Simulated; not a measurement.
# TePtSe (P3m1): notebook

Aim: see how the results for TePtSe move with the level of theory and the settings. Levels: PBEsol+U, LDA+U. Tasks: single point.

Everything below comes from runs of the program. Logs are shortened: lines on timing, memory, paths and dates and some standing lists are left out, and cuts for length are marked.

## Step 1: Starting point

Symmetry: P3m1, No. 156, trigonal system. The conventional cell has a = 3.908 Å, b = 3.908 Å, c = 5.342 Å, α = 90.00°, β = 90.00°, γ = 120.00°. Pt (site symmetry 3m) is surrounded by 3 Se at 2.59 Å and 3 Te at 2.65 Å. Se (site symmetry 3m) has 3 Pt at 2.59 Å as nearest neighbours. Te (site symmetry 3m) has 3 Pt at 2.65 Å as nearest neighbours.

The cell comes from a database or a generator and needn't be the stable form of this composition.

## Step 2: Single point, PBEsol+U, collinear spin, ferromagnetic start

The input, input.yaml:

```yaml
crystal:
  lattice:
    - [3.9076679, 0.0, 0.0]
    - [-1.95383395, 3.38413967, 0.0]
    - [0.0, 0.0, 5.34241515]
  atoms:
    - { symbol: Pt, position: [0.3333333333, 0.6666666667, 0.99248566], spin: 0.5 }
    - { symbol: Se, position: [0.6666666667, 0.3333333333, 0.75489867] }
    - { symbol: Te, position: [0.0, 0.0, 0.25261467] }
hamiltonian:
  xc: pbesol
  pseudopotentials: { kind: paw }
  hubbard: { sites: [{ species: Pt, l: d, u_eff: 6.0 }] }
magnetization:
  spin_polarized: true
kpoints:
  mp_grid: { grid: [6, 6, 4] }
scf:
  occupations: { method: gaussian, width: 0.05 }
output:
  forces: true
  stress: true
  eigenvalues: true
```

Potentials or basis: built-in PAW.

Started as:

```bash
dft run input.yaml --threads 2 --pin off --max-ram 5632MiB --backend cpu --events-out ev --progress --plain --runs-dir out
```

Log:

```text
Warning: RAYON_NUM_THREADS=2 ignored (pool sized by the plan → 2); use --threads N
Pt: projections on atomic orbitals take those of the free atom [Kr 4d10 4f14] 5s2 5p6 5d9 6s1, of charge +0.00 (hamiltonian.pseudopotentials.projection_atoms); the dataset's partial waves leave at most 9.1e-5 of an orbital's norm unspanned inside its sphere
Se: projections on atomic orbitals take those of the free atom [Ar] 3d10 4s2 4p4, of charge +0.00 (hamiltonian.pseudopotentials.projection_atoms); the dataset's partial waves leave at most 2.3e-6 of an orbital's norm unspanned inside its sphere
Te: projections on atomic orbitals take those of the free atom [Kr] 4d10 5s2 5p4, of charge +0.00 (hamiltonian.pseudopotentials.projection_atoms); the dataset's partial waves leave at most 7.8e-6 of an orbital's norm unspanned inside its sphere
Engine: dft, x86_64-unknown-linux-gnu
Pseudopotentials: kind: paw
Pseudopotential: Pt, paw, valence charge 18, recommended cutoff 420 eV (normal), Pt.paw
Pseudopotential: Se, paw, valence charge 16, recommended cutoff 420 eV (normal), Se.paw
Pseudopotential: Te, paw, valence charge 16, recommended cutoff 420 eV (normal), Te.paw
Functional definition: PBEsol
  exchange = pbesol_x
  correlation = pbesol_c
Crystal: 3 atoms, lattice volume = 70.649 Å³
Basis set: ecut = 420 eV, 1397 PW (Γ), exchange–correlation on 54×54×72 points (8 copies of the dense FFT grid, shifted against one another)
Bands: 31, of which v1, the nominal top of the filled ones, is band 25 counted from 1 (24 counted from 0)
Symmetry: 6 space group operations
Space group: P3m1 (ITA 156), of the structure as read, at distance tolerance 4.1e-5 Å
Magnetic group: BNS 156.49 (UNI 1279), of the structure as read, at distance tolerance 4.1e-5 Å
k-points: 24 of 144 (time reversal used)
Non-local potential: Pt, projectors of the file, l = 0: 3, l = 1: 2, l = 2: 2, l = 3: 1
Non-local potential: Se, projectors of the file, l = 0: 2, l = 1: 2, l = 2: 3, l = 3: 1
Non-local potential: Te, projectors of the file, l = 0: 2, l = 1: 2, l = 2: 2, l = 3: 2
PAW form: soft (Blöchl's): semilocal exchange-correlation on the pseudo side does not see the compensation charge
PAW frozen core: Pt, regenerated for the run's functional, and the local potential with it (the file was generated under x = pbe(κ = 0.804, μ = 0.2195149727645171), c = pbe(β = 0.06672455060314922))
PAW frozen core: Se, regenerated for the run's functional, and the local potential with it (the file was generated under x = pbe(κ = 0.804, μ = 0.2195149727645171), c = pbe(β = 0.06672455060314922))
PAW frozen core: Te, regenerated for the run's functional, and the local potential with it (the file was generated under x = pbe(κ = 0.804, μ = 0.2195149727645171), c = pbe(β = 0.06672455060314922))
PAW one-centre angular grid: Pt, 590 points (default); XC on 64 Gauss nodes
PAW one-centre angular grid: Se, 590 points (default); XC on 64 Gauss nodes
PAW one-centre angular grid: Te, 590 points (default); XC on 64 Gauss nodes
Initial density: superposition of atomic densities (chi_scale 0.1, normalization cell)
Starting moments: Σ|m| = 0.5 μB on 1 of 3 sites
Initial wavefunctions: pseudopotential atomic-orbital guess
Functional: x = pbesol(κ = 0.804, μ = 0.12345679012345678), c = pbesol(β = 0.046)
iter 1 solved again at ethr=1.59e-3 eV; its pass at ethr=3.10e-3 eV (dr2=7.96e-1 eV) is discarded
SCF iter   1: F=—  HF=-24708.069778 eV  |F-HF|=—  |Δ(HF+E_count)|=         —  Δρ=2.34e-2 (↑2.34e-2 ↓1.88e-2)  dr2=8.01e-1  dr2_m=8.14e-2  M=0.070 μB ∫|m|=0.180 μB  β_m=0.30  ethr=1.59e-3  ⟨swp⟩=1.0  Hψ=8098  notcnv=0
preconditioner: auto → Kerker (q_TF=auto, 2.576 Å⁻¹)  [metal: Δε(μ)=0.029 eV  Ē_g=10.535 eV  σ=0.050 eV  W_gap=0.31  n_scr=22 (ndim 8)  ℏωp=20.7 eV  f_vac=0.016  D(μ)=1.32/eV (n_scr^D=2)]
spin=Collinear: Kerker preconditioning applied to the charge; magnetization (m = ρ↑ − ρ↓) channel mixes plain (no charge-response kernel on spin).
SCF iter   2: F=—  HF=-24708.116450 eV  |F-HF|=—  |Δ(HF+E_count)|=   4.67e-2  Δρ=1.73e-2 (↑1.73e-2 ↓1.45e-2)  dr2=4.47e-1  dr2_m=4.52e-2  M=0.069 μB ∫|m|=0.150 μB  β_m=0.30  ethr=1.59e-3  ⟨swp⟩=1.6  Hψ=1545  notcnv=0
SCF iter   3: F=—  HF=-24708.092272 eV  |F-HF|=—  |Δ(HF+E_count)|=   2.42e-2  Δρ=9.32e-3 (↑4.38e-3 ↓9.32e-3)  dr2=8.73e-2  dr2_m=2.52e-2  M=0.068 μB ∫|m|=0.124 μB  β_m=0.30  ethr=8.94e-4  ⟨swp⟩=2.1  Hψ=2376  notcnv=0  defer=52
SCF iter   4: F=—  HF=-24708.121458 eV  |F-HF|=—  |Δ(HF+E_count)|=   2.92e-2  Δρ=5.75e-3 (↑4.66e-3 ↓5.75e-3)  dr2=2.83e-2  dr2_m=1.44e-2  M=0.062 μB ∫|m|=0.108 μB  β_m=0.30  ethr=1.75e-4  ⟨swp⟩=2.0  Hψ=1695  notcnv=0  defer=64
SCF iter   5: F=—  HF=-24708.140825 eV  |F-HF|=—  |Δ(HF+E_count)|=   1.94e-2  Δρ=4.22e-3 (↑4.22e-3 ↓3.25e-3)  dr2=5.11e-3  dr2_m=8.40e-3  M=0.053 μB ∫|m|=0.094 μB  β_m=0.30  ethr=5.67e-5  ⟨swp⟩=2.0  Hψ=1766  notcnv=0  defer=69
SCF iter   6: F=—  HF=-24708.155342 eV  |F-HF|=—  |Δ(HF+E_count)|=   1.45e-2  Δρ=3.52e-3 (↑3.52e-3 ↓2.22e-3)  dr2=3.34e-3  dr2_m=5.07e-3  M=0.045 μB ∫|m|=0.081 μB  β_m=0.30  ethr=1.02e-5  ⟨swp⟩=2.5  Hψ=2370  notcnv=0  defer=69
SCF iter   7: F=—  HF=-24708.162957 eV  |F-HF|=—  |Δ(HF+E_count)|=   7.62e-3  Δρ=2.34e-3 (↑2.34e-3 ↓2.12e-3)  dr2=4.36e-4  dr2_m=3.11e-3  M=0.040 μB ∫|m|=0.070 μB  β_m=0.30  ethr=6.67e-6  ⟨swp⟩=2.1  Hψ=1879  notcnv=0  defer=69
SCF iter   8: F=—  HF=-24708.167329 eV  |F-HF|=—  |Δ(HF+E_count)|=   4.37e-3  Δρ=1.86e-3 (↑1.64e-3 ↓1.86e-3)  dr2=1.20e-4  dr2_m=1.95e-3  M=0.035 μB ∫|m|=0.061 μB  β_m=0.30  ethr=8.72e-7  ⟨swp⟩=2.0  Hψ=2526  notcnv=0  defer=72
Mixer restart at iter 8: flushing history
spin-set hold released at iteration 8 (site moments contracting): the magnetisation degrees of freedom join the quasi-Newton model from the next iteration; the mixer history was flushed
SCF iter   9: F=—  HF=-24708.169870 eV  |F-HF|=—  |Δ(HF+E_count)|=   2.54e-3  Δρ=1.50e-3 (↑1.50e-3 ↓1.34e-3)  dr2=1.47e-4  dr2_m=1.26e-3  M=0.029 μB ∫|m|=0.053 μB  β_m=0.65  ethr=2.40e-7  ⟨swp⟩=1.8  Hψ=1654  notcnv=0  defer=73
SCF iter  10: F=—  HF=-24708.173718 eV  |F-HF|=—  |Δ(HF+E_count)|=   3.85e-3  Δρ=4.43e-4 (↑4.43e-4 ↓3.47e-4)  dr2=6.91e-5  dr2_m=8.61e-5  M=0.011 μB ∫|m|=0.021 μB  β_m=0.73  ethr=2.40e-7  ⟨swp⟩=2.5  Hψ=2809  notcnv=0  defer=80
SCF iter  11: F=—  HF=-24708.173884 eV  |F-HF|=—  |Δ(HF+E_count)|=   1.66e-4  Δρ=2.31e-4 (↑1.58e-4 ↓2.31e-4)  dr2=1.11e-5  dr2_m=2.28e-5  M=0.006 μB ∫|m|=0.011 μB  β_m=0.87  ethr=1.38e-7  ⟨swp⟩=2.2  Hψ=2549  notcnv=0  defer=82
SCF iter  12: F=—  HF=-24708.173964 eV  |F-HF|=—  |Δ(HF+E_count)|=   7.98e-5  Δρ=7.02e-5 (↑3.55e-5 ↓7.02e-5)  dr2=2.66e-6  dr2_m=1.44e-6  M=0.001 μB ∫|m|=0.003 μB  β_m=0.93  ethr=2.21e-8  ⟨swp⟩=2.1  Hψ=2615  notcnv=0  defer=82
SCF iter  13: F=—  HF=-24708.173967 eV  |F-HF|=—  |Δ(HF+E_count)|=   3.87e-6  Δρ=1.78e-5 (↑1.78e-5 ↓1.68e-5)  dr2=7.61e-7  dr2_m=9.83e-8  M=0.000 μB ∫|m|=0.001 μB  β_m=0.81  ethr=5.32e-9  ⟨swp⟩=2.0  Hψ=2418  notcnv=0  defer=82
iter 14 did not close the SCF: its close was put off for a magnetic moment that had not settled (scf_convergence_deferred on its scf_iter line)
SCF iter  14: F=-24708.173967 eV  HF=-24708.173967 eV  |F-HF|=5.16e-9  |Δ(HF+E_count)|=   6.03e-7  Δρ=4.54e-6 (↑4.54e-6 ↓2.92e-6)  dr2=2.81e-8  dr2_m=3.08e-9  M=0.000 μB ∫|m|=0.000 μB  β_m=0.91  ethr=2.00e-10  ⟨swp⟩=8.1  Hψ=7070  notcnv=0
iter 15 did not close the SCF: its close was put off for a magnetic moment that had not settled (scf_convergence_deferred on its scf_iter line)
SCF iter  15: F=-24708.173967 eV  HF=-24708.173967 eV  |F-HF|=3.08e-9  |Δ(HF+E_count)|=   1.11e-8  Δρ=1.14e-6 (↑1.14e-6 ↓1.10e-6)  dr2=5.75e-9  dr2_m=1.14e-10  M=0.000 μB ∫|m|=0.000 μB  β_m=0.92  ethr=5.61e-11  ⟨swp⟩=2.0  Hψ=4651  notcnv=0
SCF iter  16: F=-24708.173967 eV  HF=-24708.173967 eV  |F-HF|=6.55e-11  |Δ(HF+E_count)|=  1.09e-10  Δρ=3.43e-7 (↑3.43e-7 ↓3.29e-7)  dr2=7.41e-10  dr2_m=2.03e-12  M=0.000 μB ∫|m|=0.000 μB  ethr=1.15e-11  ⟨swp⟩=1.3  Hψ=3870  notcnv=0
SCF 1 converged in 16 iterations: F = -24708.173967 eV  dr2 = 7.41e-10
WARN: the starting moments were not kept: the SCF closed with an absolute magnetisation of 3.0e-6 μB, where they sum to 0.5 μB in size (1 site). That is at most 0.1 of that sum. Measured as dr2_m measures the in/out step, that magnetisation stands 7.5e-13 eV from none, at or under the dr2_threshold of 1.0e-7 eV: it is no larger than a step whose dr2_m would equal this threshold. The system may hold no moment; this SCF shows only that its start led to no more than that. To try another start: raise the starting moments (crystal.atoms[].spin, magnetization.per_species, magnetization.initial_magnetization, or on a non-collinear deck that types none of these the spinor_matrix: blocks that start its atoms; where the total moment is fixed, keep their sum and leave initial_magnetization as it is; typed ones take the place of any that the run laid by itself, positive ones on a crystal's lanthanoids without a Hubbard term where scf.initial_density.shell_occupations: [] is typed) or, if the notice of its spin-set hold's release reads "site moments contracting" or "site moments show no strong build", lengthen the hold (scf.mixing.spin_hold: { on: { confirm: 4 } }). Each may lead to a state that holds a moment. A second SCF, from the converged charge density, with the starting moments and any scf.initial_density.shell_occupations laid on it anew, would have followed, and was not run: the deck does not ask for one (magnetization.retry_lost_moments is false, the default). To let it run, set magnetization.retry_lost_moments: true and run the deck again, where that key's refused combinations let it; where memory then withholds it, that run's warning says so.
SCF converged after 16 iterations
Magnetization: 0.0000 μB (25.0000 up, 25.0000 down)
Absolute magnetization: 0.0000 μB (∫|ρ↑−ρ↓|, with the PAW one-centre terms)
Spin contamination: 0.0000 ħ² per cell (⟨S²⟩ above its minimum at these occupations)
Per-site moments (μB) at R_I (Å): [(3.344216735523074e-7, 1.0678133597925847), (8.790333773464298e-7, 1.0678133597925847), (-4.140032647317989e-7, 1.0930292594855195)]
Free energy (F): -24708.173967 eV
Harris-Foulkes:  -24708.173967 eV  (|F-HF|=6.55e-11)
Internal energy: -24708.172565 eV  (E = F + TS)
E sigma→0 (E₀):  -24708.173266 eV
Entropy (-TS):   -0.001402 eV (-0.467 meV/atom)
Fermi energy:    12.214559 eV
--- Per-component energies (eV) ---
  E_band       = -889.361982
  E_kinetic    = 939.824398
  E_local      = -5936.968626  (includes V_loc(G=0)·N_el)
  E_nonlocal   = -695.388181
  E_hartree    = 2893.794557
  E_xc         = -487.187236
  E_vxc        = -504.904702  (∫ρ·V_xc dr)
  E_hubbard    = 2.319486  (on-site DFT+U / exact-exchange correction)
  E_vhub       = -22.493379  (the Hubbard potential's part of the band-sum identity)
  E_paw        = -15771.025297  (= ΣΔE_a)
  E_vpaw       = -457.019279  (= ΣTr[D̂ρ^β])
  E_aug_tail   = -0.000587  (compensation charges beyond the density's cutoff)
  E_ewald      = -5655.211324
  E_core_change = 1.670247  (= ΣΔE_core)
  E_smearing   = -0.001402  (= −TS)
  E_closure    = -0.000000  (closes the sum)
  Σ components = -24708.173967   (vs F -24708.173967, Δ=0.00e0)
--- Forces (eV/Å), atoms counted from 1 ---
  atom   1  Pt    -0.00000000    -0.00000000    -0.05732875
  atom   2  Se    -0.00000000     0.00000000    -0.08126103
  atom   3  Te     0.00000000     0.00000000     0.13859031
  max |Σ_I F_I| component: 5.23e-7 eV/Å
--- Stress (GPa, compression-positive) ---
       -1.378681       0.000000       0.000000
        0.000000      -1.378681       0.000000
        0.000000       0.000000      -3.468895
  P = ⅓ Tr σ = -2.0754 GPa (-20.754 kbar)
--- Band table (eV; the first three rows and the last of 48) ---
  k-point 0 ↑: bands = ["-85.7312", "-40.0058", "-40.0058", "-39.9326", "-36.1114", "-36.1096", "-36.1096", "-36.1006", "-36.1006", "-25.3090", "-25.3090", "-25.2943", "-25.2943", "-25.2892", "-2.2631", "0.6074", "4.8286", "5.5511", "5.5511", "6.8093", "6.8093", "8.6691", "11.6307", "11.6307", "13.0342", "13.5744", "13.5744", "15.4353", "16.7685", "19.0545", "19.0545"]
  k-point 1 ↑: bands = ["-85.7312", "-40.0058", "-40.0058", "-39.9326", "-36.1114", "-36.1096", "-36.1096", "-36.1006", "-36.1006", "-25.3089", "-25.3089", "-25.2943", "-25.2943", "-25.2893", "-2.0845", "0.1352", "5.3560", "5.5719", "5.5719", "6.7925", "6.7925", "8.9242", "11.3979", "11.3979", "11.8032", "13.9847", "13.9847", "16.0797", "17.6246", "18.8241", "18.8241"]
  k-point 2 ↑: bands = ["-85.7313", "-40.0058", "-40.0058", "-39.9326", "-36.1114", "-36.1096", "-36.1096", "-36.1006", "-36.1006", "-25.3090", "-25.3090", "-25.2944", "-25.2944", "-25.2893", "-1.8328", "-0.3585", "5.5931", "5.5931", "5.8494", "6.7759", "6.7759", "9.6225", "10.3829", "11.2102", "11.2102", "14.3911", "14.3911", "16.8490", "18.3565", "18.5189", "18.5189"]
  k-point 23 ↓: bands = ["-85.7312", "-40.0098", "-40.0096", "-39.9323", "-36.1114", "-36.1098", "-36.1092", "-36.1007", "-36.1003", "-25.3064", "-25.3049", "-25.2945", "-25.2935", "-25.2860", "-1.0711", "0.4596", "5.3458", "5.5653", "6.5199", "6.8668", "7.4306", "7.5220", "8.5472", "8.8921", "8.9198", "13.8029", "14.4611", "18.0608", "18.5485", "19.5328", "19.8648"]
Occupation matrices written to <dir>
```

Run time: 12 s. Hardware: 2 threads of Intel Xeon Platinum 8259CL at 2.50GHz (Skylake/Cascade Lake), shared host; peak memory 0.5 GiB.

What came out:

```
Free energy            : -24708.1740 eV
Pressure               : -2.1 GPa
Largest force          : 0.139 eV/Å
Band gap on the k mesh : none (metal or under the smearing width)
Net moment             : 0.00 μB per cell
Absolute moment        : 0.00 μB per cell
```

Forces in eV/Å, atoms in the order of the input:
```
Pt   0.000  0.000 -0.057
Se   0.000  0.000 -0.081
Te   0.000  0.000  0.139
```

Levels at points of the mesh, in eV from the Fermi level:
Spin up:
```
             k point  band 23  band 24  band 25  band 26  band 27  band 28
  (0.00, 0.00, 0.00)    -0.58    -0.58     0.82     1.36     1.36     3.22
 (0.00, 0.00, -0.50)    -1.83    -1.00    -1.00     2.18     2.18     4.63
 (0.00, -0.50, 0.00)    -3.42    -3.19    -3.00     0.34     2.21     4.31
(0.00, -0.50, -0.50)    -4.10    -2.32    -0.99     0.79     1.29     4.10
```
Spin down:
| k point | band 21 | band 22 | band 23 | band 24 | band 25 | band 26 | band 27 | band 28 | band 29 | band 30 |
| --- | --- | --- | --- | --- | --- | --- | --- | --- | --- | --- |
| (0.00, 0.00, 0.00) | -5.41 | -3.55 | -0.58 | -0.58 | 0.82 | 1.36 | 1.36 | 3.22 | 4.55 | 6.84 |
| (0.00, 0.00, -0.50) | -5.44 | -2.59 | -1.83 | -1.00 | -1.00 | 2.18 | 2.18 | 4.63 | 6.14 | 6.30 |
| (0.00, -0.50, 0.00) | -4.82 | -3.73 | -3.42 | -3.19 | -3.00 | 0.34 | 2.21 | 4.31 | 5.64 | 6.38 |
| (0.00, -0.50, -0.50) | -5.16 | -4.66 | -4.10 | -2.32 | -0.99 | 0.79 | 1.29 | 4.10 | 4.60 | 6.68 |

Eigenvalues of the final occupation matrices:
```
  site  spin  trace               eigenvalues
site 1     1   4.52  0.79 0.79 0.98 0.98 0.98
site 1     2   4.52  0.79 0.79 0.98 0.98 0.98
```

Caveat: the magnetic or orbital state may not be the lowest; the PAW data sets come from PBE, with cores solved anew for the run's functional, which leaves a small shift of forces and pressure; the starting moments weren't kept.

[end of part 1 of 2]
